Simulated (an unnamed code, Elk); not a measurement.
Density of states of Ge

Space group P6_3/mmc (No. 194). a = 3.998 Å, b = 3.998 Å, c = 6.599 Å, α = 90.00°, β = 90.00°, γ = 120.00°
```tsv
atom	site	symmetry	x	y	z
Ge	4f	3m.	0.6667	0.3333	0.0629
```

The runs use the primitive cell with vectors (3.998, 0.000, 0.000), (-1.999, 3.462, 0.000), (0.000, 0.000, 6.599) Å, to which the k mesh refers.

Structure from Materials Project entry mp-1007760 (possibly hypothetical), not relaxed further.

Computed with Elk 11.2.3 with local patches, DFT, PBE, all-electron APW+lo, Dirac cores, scalar-relativistic bands.

Numerical set-up: a Γ-centred 10×10×5 k mesh, Fermi–Dirac smearing of 0.0272 eV, R·Kmax = 8 on the mean sphere radius, lmax = 10, no spin polarisation; the unnamed code's LAPW agrees with Elk's plain run of this crystal in finding no gap (where the two part, Elk's levels and gaps are left out).

Task: Which of the resolved shells contributes most within 0.3 eV of the Fermi level?

Result: Ge p, with 29 % of all states there; Ge s follows with 16 %.

Task: Tabulate the density of states.

Result: States per eV and cell, averaged over 0.6 eV, from -5.5 to 3.5 eV, with energies (bin centres) from the Fermi level; empty bins are left out. The partial columns, the largest 3 alone, are parts inside the muffin-tin spheres by angular momentum, or the part between the spheres (interstitial), summed over atoms of an element.
```
E (eV)  total  interstitial  Ge p  Ge s
  -5.3   0.38          0.16  0.07  0.15
  -4.8   0.88          0.50  0.25  0.12
  -4.2   1.63          0.96  0.52  0.13
  -3.6   2.15          1.26  0.75  0.11
  -3.0   2.35          1.34  0.89  0.08
  -2.4   3.08          1.71  1.25  0.07
  -1.9   2.73          1.47  1.17  0.04
  -1.3   1.26          0.65  0.56  0.01
  -0.7   0.56          0.28  0.26  0.00
  -0.1   0.12          0.06  0.05  0.01
   0.5   0.44          0.26  0.07  0.09
   1.0   1.90          1.10  0.36  0.36
   1.6   2.48          1.39  0.51  0.46
   2.2   1.81          1.03  0.41  0.29
   2.8   2.31          1.43  0.56  0.17
   3.3   3.12          1.91  0.82  0.19
```

Wall time of the runs with 4 atoms in the input: unnamed code, 3.5 min on one thread of Arm Neoverse V1. The hosts were shared with other jobs. The unnamed code was a development build.
